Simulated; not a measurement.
ZrSeS: the effect of functional

ZrSeS:

```
Zr Se S
1.0
     3.79937    0.00000    0.00000
    -1.89969    3.29035    0.00000
     0.00000    0.00000    6.31687
Zr Se S
1 1 1
Direct
  0.00000 0.00000 0.01251
  0.66667 0.33333 0.75338
  0.33333 0.66667 0.23411
```

The cell comes from a database or a generator and needn't be the stable form of this composition.

The cell isn't the ideal one: volume scaled by 1.04.

Alike in all runs:

* Program: an electronic-structure code
* Task: single point
* Potentials or basis: built-in PAW
* k mesh: 8 × 8 × 5
* Occupations: fermi-dirac, width 0.05 eV
* Spin: no spin polarisation

**Question.** One run gave: gap on the mesh 0.65 eV; pressure -7.0 GPa; largest force 0.72 eV/Å. Which functional did it use?
A. LDA
B. PBEsol
C. r2SCAN

**Answer.** A.

```tsv
functional	cutoff	gap on the mesh (eV)	pressure (GPa)	largest force (eV/Å)
LDA	420 eV (not typed: the program's choice for these potentials)	0.65	-7.0	0.72
PBEsol	420 eV (not typed: the program's choice for these potentials)	0.69	-5.2	0.57
r2SCAN	500 eV (not typed: the program's choice for these potentials)	1.06	-3.1	0.45
```

Caveats: odd divisions of the mesh miss points on the zone boundary, where band edges often lie, so the gap on the mesh can be too wide; the PAW data sets come from PBE, with cores solved anew for the run's functional, which leaves a small shift of forces and pressure; this functional lacks dispersion, which binds the layers, so the pressure and a relaxed spacing across them are unreliable (some runs).

A k mesh can miss the band edges.

Runs at the PBE level aren't shown here.

Wall time of the runs with 3 atoms in the input: PBEsol single point, 3.7 s; LDA single point, 3.8 s; r2SCAN single point, 9.9 s. They ran on one thread of Intel Xeon at 2.3 GHz. Launch command: `dft run input.yaml --threads 1 --pin off --max-ram 3584MiB --backend cpu --events-out ev --progress --plain --runs-dir out`. This isn't a like-for-like benchmark. The hosts were shared, and the program was a development build.
